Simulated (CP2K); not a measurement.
# AlNi under changes of volume

One of the cells (11.956 Å³/atom); the others are scaled copies at fixed shape and fractional positions:

```xyz
2
Lattice="2.8810 0.0000 0.0000 0.0000 2.8810 0.0000 0.0000 0.0000 2.8810" Properties=species:S:1:pos:R:3 pbc="T T T"
Ni    1.4405    1.4405    1.4405
Al    0.0000    0.0000    0.0000
```

- Program: CP2K 2026.2
- Functional: PBEsol
- Potentials or basis: GTH_POTENTIALS Ni GTH-PBE-q18; POTENTIAL_UZH Al GTH-PBE-q3; TZVP-MOLOPT-SR-GTH, TZVP-MOLOPT-PBE-GTH basis
- Density cutoff: 8163 eV
- k mesh: 9 × 9 × 9
- Occupations: fermi-dirac, width 0.05 eV
- Spin: collinear spin, ferromagnetic start
- Starting moments: [1.0, 0.0] μB

```csv
volume (Å³/atom),energy over the lowest point (meV/atom),pressure (GPa)
11.239,?,?
11.478,5.03,5.3
11.717,0.00,1.5
11.956,0.36,-1.9
12.196,5.57,-5.0
12.435,15.14,-7.7
12.674,28.62,-10.2
```

What does the run at 11.239 Å³/atom give?

Energy over the lowest point 16.16 meV/atom; pressure 9.6 GPa.

Worked out: A Birch-Murnaghan fit of order 3 (a polynomial in V^(-2/3)) to the other rows has its minimum at 11.82 Å³/atom with B0 = V·E''(V) = 170 GPa and B' = 4.2. It gives 16.03 meV/atom at 11.239 Å³/atom, against the run's 16.16, and -dE/dV = 9.5 GPa, against 9.6.

Energies are extrapolated to zero smearing.

Caveats: the potentials were made for another functional, which shifts forces and pressure; the basis of atomic orbitals isn't converged, which shifts pressures, moduli and gaps.

Timing: 7 timed runs behind this (PBEsol single point; inputs of 2 atoms) took 91 s to 2.1 min of wall time each (median 1.9 min), on one thread of Intel Xeon Platinum 8259CL (Skylake/Cascade Lake). Launch command: `OMP_NUM_THREADS=1 cp2k.psmp -i alni_eos.inp -o alni_eos.out`. The hosts were shared, so the times are rough.
